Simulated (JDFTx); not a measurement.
AlAs:

```
As Al
1.0
     0.00000    2.83040    2.83040
     2.83040    0.00000    2.83040
     2.83040    2.83040    0.00000
As Al
1 1
Direct
  0.75000 0.75000 0.75000
  0.00000 0.00000 0.00000
```

```yaml
Program: JDFTx 1.7.0 (patched build)
Task: single point
Functional: PBE
Potentials_or_basis: PseudoDojo-SR-PBE-0.5-standard
Cutoff: 1143 eV
Density_cutoff: 4572 eV
k_mesh: 8 × 8 × 8
Occupations: fermi-dirac, width 0.05 eV
Spin: no spin polarisation
```

On this cell: pressure 2.6 GPa; largest force zero by symmetry; band gap on the k mesh 1.44 eV, indirect (least direct gap 2.05 eV).

The same run follows on a disturbed copy (atoms moved at random, drawn with an rms of 0.05 Å):

```
As Al
1.0
     0.00000    2.83040    2.83040
     2.83040    0.00000    2.83040
     2.83040    2.83040    0.00000
As Al
1 1
Direct
  0.74729 0.75182 0.73766
  0.99711 0.98821 0.00603
```

Question: What does the disturbed cell give?

Answer: The energy moves by +10.7 meV/atom; pressure 2.7 GPa; largest force 0.666 eV/Å; band gap on the k mesh 1.27 eV, indirect (least direct gap 1.89 eV).

Forces in eV/Å, atoms in the order of the input:
```
As   0.185  0.505 -0.392
Al  -0.185 -0.505  0.392
```

Stress tensor (GPa, compression positive):
```
 2.75  1.22 -1.58
 1.22  2.64 -0.55
-1.58 -0.55  2.69
```

Caveats: the empty levels aren't tightly converged; forces may be off by hundredths of an eV/Å (some runs).

A k mesh can miss the band edges.

Timing: of two timed runs behind this (PBE single point; inputs of 2 atoms), the shorter needed 81 s of wall time and the longer 12 min, on one thread of Arm Neoverse V2. Launch command: `jdftx -c 1 -i AlAs.in -o AlAs.out`. The hosts were shared, so the times are rough.
